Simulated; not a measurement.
# Al₃Cu₂: start and end of a relaxation

The cell of Al₃Cu₂ is invented: random cell by space group and Wyckoff sites (P4/mmm, No. 123). Its size is a rough estimate.

start.cif

```cif
data_structure
_symmetry_space_group_name_H-M 'P 1'
_symmetry_Int_Tables_number 1
_cell_length_a 3.8209
_cell_length_b 3.8209
_cell_length_c 5.3165
_cell_angle_alpha 90.000
_cell_angle_beta 90.000
_cell_angle_gamma 90.000
_cell_volume 77.62
loop_
_atom_site_label
_atom_site_type_symbol
_atom_site_fract_x
_atom_site_fract_y
_atom_site_fract_z
_atom_site_occupancy
Al1 Al 0.50000 0.50000 0.00000 1
Al2 Al 0.00000 0.50000 0.50000 1
Al3 Al 0.50000 0.00000 0.50000 1
Cu1 Cu 0.00000 0.50000 0.00000 1
Cu2 Cu 0.50000 0.00000 0.00000 1
```

Computed with DFT PBE, scalar-relativistic, plane waves, PAW. Cutoff 420 eV, Gaussian smearing, Γ-centred meshes. Cell and atoms relax first on a coarse mesh and then on a finer one. In between, the cell is made exact in the group found at 0.06 Å. In metals the finer mesh still leaves noise of several meV/atom or more. The steps can't lower the symmetry of their start. No spin polarisation.

end.cif

```cif
data_structure
_symmetry_space_group_name_H-M 'P 1'
_symmetry_Int_Tables_number 1
_cell_length_a 4.6528
_cell_length_b 4.6528
_cell_length_c 4.7241
_cell_angle_alpha 90.000
_cell_angle_beta 90.000
_cell_angle_gamma 90.000
_cell_volume 102.27
loop_
_atom_site_label
_atom_site_type_symbol
_atom_site_fract_x
_atom_site_fract_y
_atom_site_fract_z
_atom_site_occupancy
Al1 Al 0.50000 0.50000 0.00000 1
Al2 Al 0.00000 0.50000 0.50000 1
Al3 Al 0.50000 0.00000 0.50000 1
Cu1 Cu 0.00000 0.50000 0.00000 1
Cu2 Cu 0.50000 0.00000 0.00000 1
```

The symmetry stays P4/mmm (No. 123). The volume per atom grows by 31.8 %, from 15.5 to 20.5 Å³. The shortest distance goes from 1.91 Å (Al–Cu) to 2.33 Å (Al–Cu). The ratio c/a of the conventional cell changes by a factor of 0.73. The energy falls by about 0.90 eV/atom (the start's value is from the coarse mesh).

| Property | Result |
| --- | --- |
| Volume per atom | 20.45 Å³ |
| Density | 3.38 g/cm³ |
| Energy over the elements | +0.45 eV/atom |
| Gap on the 8×8×8 mesh of the 5-atom cell | 0 eV (a metal) |

Formation energies are uncorrected and refer to the elements' standard structures at the same level. It can't be a ground state, since the elements alone are lower.

The last run used Gaussian smearing of 0.10 eV. Symmetry constrained the relaxation, so the result can be a saddle point. In all, the 3 runs took 64 s on 1 thread of Intel(R) Xeon(R) Platinum 8488C (Sapphire Rapids), on a shared host. Another cell of Al3Cu2 relaxed alike, in P-3m1 (a Materials Project cell), lies 0.62 eV/atom lower, so this cell isn't the stable form at this level.
